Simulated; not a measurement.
# SrAl2Si2O8, one structure, two calculations

Cell: a computed structure from the Materials Project (it need not be an observed phase).

```cif
data_SrAl2Si2O8
_symmetry_space_group_name_H-M 'C2/c'
_symmetry_Int_Tables_number 15
_cell_length_a 13.2262
_cell_length_b 13.1335
_cell_length_c 8.4413
_cell_angle_alpha 90.000
_cell_angle_beta 99.914
_cell_angle_gamma 90.000
loop_
_atom_site_label
_atom_site_type_symbol
_atom_site_symmetry_multiplicity
_atom_site_Wyckoff_symbol
_atom_site_fract_x
_atom_site_fract_y
_atom_site_fract_z
Sr Sr 8 f 0.3156 0.2513 0.2995
Al5 Al 8 f 0.8668 0.9271 0.6157
Al9 Al 8 f 0.5795 0.1290 0.5208
Si13 Si 8 f 0.6422 0.9242 0.3970
Si17 Si 8 f 0.5780 0.3630 0.5106
O21 O 8 f 0.7499 0.8788 0.5038
O25 O 8 f 0.6052 0.2497 0.4428
O29 O 8 f 0.8599 0.1248 0.3052
O33 O 8 f 0.6445 0.8745 0.2204
O37 O 8 f 0.8815 0.0589 0.6154
O41 O 8 f 0.6324 0.0476 0.3913
O45 O 8 f 0.4540 0.3683 0.5069
O49 O 8 f 0.4458 0.1233 0.5089
```

One atom of each set is listed; the run and its k-mesh use a cell of 52 atoms with edges of 9.32, 9.32, 8.44 Å.

First run. Level of theory: DFT, PBE, plane waves and PAW, scalar-relativistic, 420 eV cutoff, Γ-centred 3×3×3 k-points, Fermi–Dirac smearing 0.02 eV.

```json
{"site": "Sr", "V_zz (10²¹ V/m²)": "-5.74", "η": "0.24"}
{"site": "Al5", "V_zz (10²¹ V/m²)": "1.62", "η": "0.78"}
{"site": "Al9", "V_zz (10²¹ V/m²)": "-0.96", "η": "0.86"}
{"site": "Si13", "V_zz (10²¹ V/m²)": "1.74", "η": "0.80"}
{"site": "Si17", "V_zz (10²¹ V/m²)": "-1.10", "η": "0.86"}
{"site": "O21", "V_zz (10²¹ V/m²)": "5.54", "η": "0.59"}
{"site": "O25", "V_zz (10²¹ V/m²)": "5.40", "η": "0.37"}
{"site": "O29", "V_zz (10²¹ V/m²)": "6.54", "η": "0.52"}
{"site": "O33", "V_zz (10²¹ V/m²)": "6.38", "η": "0.50"}
{"site": "O37", "V_zz (10²¹ V/m²)": "6.32", "η": "0.48"}
{"site": "O41", "V_zz (10²¹ V/m²)": "6.20", "η": "0.38"}
{"site": "O45", "V_zz (10²¹ V/m²)": "6.31", "η": "0.58"}
{"site": "O49", "V_zz (10²¹ V/m²)": "6.29", "η": "0.52"}
```

Second run. The same atoms and settings, except that the functional is r2SCAN and the cutoff is 500 eV.

Q: What does the second run give?

A: 

```tsv
site	V_zz	η	change of V_zz
Sr	-6.00	0.24	-0.26
Al5	1.61	0.75	-0.01
Al9	-0.94	0.89	+0.02
Si13	1.79	0.78	+0.05
Si17	-1.10	0.87	0.00
O21	5.45	0.63	-0.09
O25	5.26	0.28	-0.14
O29	6.33	0.51	-0.21
O33	6.19	0.48	-0.19
O37	6.13	0.47	-0.19
O41	6.00	0.37	-0.20
O45	6.12	0.56	-0.19
O49	6.13	0.50	-0.16
```

The largest change of V_zz is on Sr, from -5.74 to -6.00. In per cent, |V_zz| changes by +4 on Sr, -2 to 0 on Al, 0 to +3 on Si, -3 to -2 on O (all sites that start above 0.5).

Without spin–orbit coupling (the program notes it for Sr) the gradients can shift by some per cent, and by up to a factor of two, as the program warns.
For the first run: The largest force is 0.3 eV/Å, so the atoms aren't at the calculated equilibrium and relaxing them would move these values.
For the second run: At this cell the principal stresses reach 5 GPa in size with r2SCAN, which can matter for small gradients. The largest force is 0.5 eV/Å, so the atoms aren't at the calculated equilibrium and relaxing them would move these values. With these PAW files V_zz is typically within 2 to 3 % of all-electron values, but misses above 10 % occur on Al.

Time and hardware: of two timed runs behind this (inputs of 52 atoms), the shorter took 4.2 min of wall time and the longer 7.2 min, on one thread of Arm Neoverse V1. Launch command: `dft run input.yaml --threads 1 --pin off --max-ram 3072MiB --backend cpu --events-out ev --progress --plain --runs-dir out`. The hosts were shared with other jobs. The program was a development build.
